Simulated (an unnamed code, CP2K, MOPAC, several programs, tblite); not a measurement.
## Many methods on one cell: CsCu₂I₃ (Cmcm)

A 12-atom cell of CsCu₂I₃ started from a crystallographic database, relaxed with r2SCAN in the unnamed code, was computed with several methods. It is orthorhombic, Cmcm (No. 63); a = 10.112 Å, b = 13.438 Å, c = 6.320 Å in the conventional setting, 35.78 Å³ an atom. Cs is surrounded by 10 I at 3.95–4.34 Å; Cu is surrounded by 1 Cu at 2.60 Å and 4 I at 2.64–2.65 Å; I is surrounded by 4 Cu at 2.65 Å and 2 Cs at 4.24 Å; I is surrounded by 2 Cu at 2.64 Å and 4 Cs at 3.95–4.34 Å. Calculated for a static, non-magnetic cell.

```
Cs Cu I
1.0
     5.05596   -6.71877    0.00000
     5.05596    6.71877    0.00000
     0.00000    0.00000    6.32048
Cs Cu I
2 4 6
Direct
  0.33638 0.66362 0.25000
  0.66362 0.33638 0.75000
  0.87146 0.87146 0.00000
  0.12854 0.12854 0.50000
  0.12854 0.12854 0.00000
  0.87146 0.87146 0.50000
  0.87438 0.12562 0.25000
  0.12562 0.87438 0.75000
  0.83603 0.61229 0.25000
  0.16397 0.38771 0.75000
  0.61229 0.83603 0.75000
  0.38771 0.16397 0.25000
```

Gaps and times are for a single point on this cell; volume and bulk modulus come from each method's own relaxation or energy curve at fixed shape, which is too stiff where a cell has free coordinates or axes. Times are rough, from shared hosts (Arm Neoverse V1), and each method has its own mesh and cell size. A double dagger marks a value from a curve with shape and coordinates held. GFN1-xTB (tblite): levels, charges or heat of formation failed a check of plausibility, so no values are given. A star marks a curve whose lowest point is an end point. PM6 (MOPAC), PM7 (MOPAC), GFN1-xTB (tblite) treat a cluster of cells at its zone centre, which samples few k points: where these miss a band edge, the gap comes out too large for that reason alone. Gaps from k meshes are read at a limited set of points (mesh, symmetry points, PBE's band edges), so each method's own least gap may be somewhat smaller. xTB and the PM methods were fitted mostly to molecules, and can miss a solid's gap by electronvolts. Minimal bases can be far off for gaps. d marks a direct gap, i an indirect one (no mark: not told apart), a dash a value that wasn't computed or didn't pass its checks.

| method | kind | gap (eV) | own volume (Å³/atom) | bulk modulus (GPa) | atoms computed | processor time |
| --- | --- | --- | --- | --- | --- | --- |
| GFN1-xTB (tblite) | tight binding | – | – | – | 48 | – |
| PM7 (MOPAC) | semi-empirical | 10.14 | 39.93*‡ | 37*‡ | 48 | – |
| PM6 (MOPAC) | semi-empirical | 7.47 | – | – | 48 | – |
| light PBE (260 eV and a coarse mesh) | light plane-wave | 2.03 d | – | – | 12 | 20 s |
| PBE/SZV (CP2K) | small basis | 1.29 d | – | – | 12 | – |
| PBE/DZVP (CP2K) | small basis | 1.84 d | 38.02‡ | 23‡ | 12 | – |
| PBE | semilocal | 1.88 d | 37.46 | 24‡ | 12 | 99 s |
| r2SCAN | semilocal | 2.36 d | 35.78 | 27‡ | 12 | 3.1 min |

Against r2SCAN (2.36 eV) and with closed or daggered gaps left aside, the nearest gap at the points sampled is that of light PBE (260 eV and a coarse mesh) (-0.33 eV) and the farthest that of PM7 (MOPAC) (+7.78 eV). r2SCAN is only a yardstick of convenience: semilocal gaps usually lie below measured ones, which GLLB-SC and hybrids aim to mend.

Volumes against r2SCAN's: PBE +4.7 %.

Runs without a result: GFN2-xTB (tblite) (single point), GLLB-SC (GPAW) (single point, out of time).

No spin-orbit coupling is included; it can move band edges with weight on the heavy atoms by tenths of an eV.
